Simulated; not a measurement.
**Yb on a Hf site in HfSiO4**

Computed with a plane-wave PAW code (scalar-relativistic, PAW set soft_2): PBE+U (Yb 6 eV), collinear spin where a state has unpaired electrons to hold, 420 eV cutoff, k-mesh 2×2×2. The host itself was relaxed with PBE.

The relaxed host crystal (Kohn–Sham gap 5.31 eV over the whole zone):

```cif
data_structure
_symmetry_space_group_name_H-M 'P 1'
_symmetry_Int_Tables_number 1
_cell_length_a 5.5787
_cell_length_b 5.5787
_cell_length_c 5.5787
_cell_angle_alpha 106.895
_cell_angle_beta 106.895
_cell_angle_gamma 114.756
_cell_volume 132.79
loop_
_atom_site_label
_atom_site_type_symbol
_atom_site_fract_x
_atom_site_fract_y
_atom_site_fract_z
_atom_site_occupancy
Hf1 Hf 0.00000 0.00000 0.00000 1
Hf2 Hf 0.75000 0.25000 0.50000 1
Si1 Si 0.25000 0.75000 0.50000 1
Si2 Si 0.50000 0.50000 0.00000 1
O1 O 0.13473 0.31894 0.81579 1
O2 O 0.06894 0.75315 0.68421 1
O3 O 0.06894 0.38473 0.31579 1
O4 O 0.50315 0.31894 0.18421 1
O5 O 0.68106 0.49685 0.81579 1
O6 O 0.61527 0.93106 0.68421 1
O7 O 0.24685 0.93106 0.31579 1
O8 O 0.68106 0.86527 0.18421 1
```

Supercell of 36 atoms, rows of the matrix [[0,1,1],[-1,0,-1],[-1,-2,0]] times the cell vectors; Yb on a Hf site at (0.000, 0.000, 0.000) in fractions of the cell above. Atoms are relaxed at the host's cell; charged cells sit in a uniform background. The cell loses 1 of its 6 Hf, so this is a heavily doped crystal.

Distances from the Yb atom (Å), by shell of the perfect crystal:

```
shell  perfect crystal  charge 0  charge -1  charge -2
  4 O             2.14      2.17       2.17       2.19
  4 O             2.28      2.38       2.38       2.47
 2 Si             3.01      3.03       3.02       3.02
```

| charge | moment of the cell (μB) | moment on Yb (μB) | 4f electrons on Yb | gap of the cell on the mesh (eV) | carriers |
| --- | --- | --- | --- | --- | --- |
| 0 | 1.80 | 0.99 | 13.0 | 0.00 | in a band of the host or near its edge |
| -1 | 1.00 | 0.98 | 13.0 | 2.84 | none in the bands |
| -2 | 0.00 | 0.00 | – | 0.99 | none in the bands |

On this mesh the host's own supercell has a gap of 5.32 eV.

The moment on Yb matches Yb3+ (4f13) at charge -1 and Yb2+ (4f14) at charge -2. At charge 0 the moment on Yb stays as at -1, so the hole isn't in its 4f shell. At charge 0 a carrier lies in a band of the host or at its edge (levels aligned by the semicore states), so it isn't shown to be bound to the defect (semilocal functionals spread carriers too far and can miss a bound one), and no level is taken from that state.

No formation energy is given, since the elements' reference energies were found without the U used here.

Caveats: at charge 0: bands were filled unevenly over the k points at some point of the run, open f or d shells may hold a state above the lowest; at charge -1: open f or d shells may hold a state above the lowest; semilocal functionals make gaps too small, which shifts levels too; small supercell, so energies and levels can be off by tenths of an eV; only one start was made, so other minima are possible.

Timing: 8 of the runs behind this took 4.3 s to 2.9 min of wall time each (median 21 s), on 8 threads of Arm Neoverse V2. Of these: PBE single point (36 atoms), 4.3 s; PBE cell relaxation (2 runs, 12 atoms), 5.5 to 11 s each; PBE+U relaxation (3 runs, 36 atoms), 32 s to 2.9 min each; PBE phonon run, 85 s. Launch command: `dft run input.yaml --threads 8 --pin off --max-ram 16384MiB --backend cpu --events-out ev --progress --plain --runs-dir out`. This isn't a like-for-like benchmark. The machines were shared, and the program was a development build.
